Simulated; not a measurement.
## Choice of functional: MgTl

```
CELL_PARAMETERS angstrom
3.63780 0.00000 0.00000
0.00000 3.63780 0.00000
0.00000 0.00000 3.63780
ATOMIC_POSITIONS crystal
Mg 0.00000 0.00000 0.00000
Tl 0.50000 0.50000 0.50000
```

Atom numbers follow the list: Mg1, Tl2.

Conventional cell: a = 3.638 Å, b = 3.638 Å, c = 3.638 Å, α = 90.00°, β = 90.00°, γ = 90.00°. Around Mg (atom 1) lie 8 Tl at 3.15 Å. Tl (atom 2) is surrounded by 8 Mg at 3.15 Å.

The cell is the one relaxed in the Materials Project (mp-11498), not relaxed further here; entries there can be hypothetical.

No spin–orbit coupling, which matters for the heavy atoms here.

One fixed cell is solved with several functionals by PAW (frozen-core files), scalar-relativistically. A positive pressure means that the functional wants a larger cell.

The PAW files were made with PBE; their cores are remade for each functional.

Settings: a Γ-centred 11×11×11 k mesh, Fermi–Dirac smearing of 0.08 eV, cutoff 420 eV, no spin polarisation.

Cutoffs: PBE 420 eV, LDA 420 eV, PBEsol 420 eV, r²SCAN 500 eV.

```tsv
setting	P (GPa)	lowest level at Γ above −25 eV, from the valence-band top or, without a gap, the Fermi level (eV)
PBE	?	-11.79
LDA	-2.18	-11.73
PBEsol	-0.45	-11.74
r²SCAN	-0.02	?
```

Q: Give the missing entry: row "r²SCAN", column "lowest level at Γ above −25 eV, from the valence-band top or, without a gap, the Fermi level (eV)".

A: -12.33.

Q: What belongs in the row "PBE", column "P (GPa)"?

A: 1.75.

Time and hardware: 4 timed runs behind this (inputs of 2 atoms) took 3.1 to 23 s of wall time each, on one thread of Intel Xeon 6975P-C (Granite Rapids), where recorded. Launch command: `dft run input.yaml --threads 1 --pin off --max-ram 2048MiB --backend cpu --events-out ev --progress --plain --runs-dir out`. Some hosts were shared, and the program was a development build.
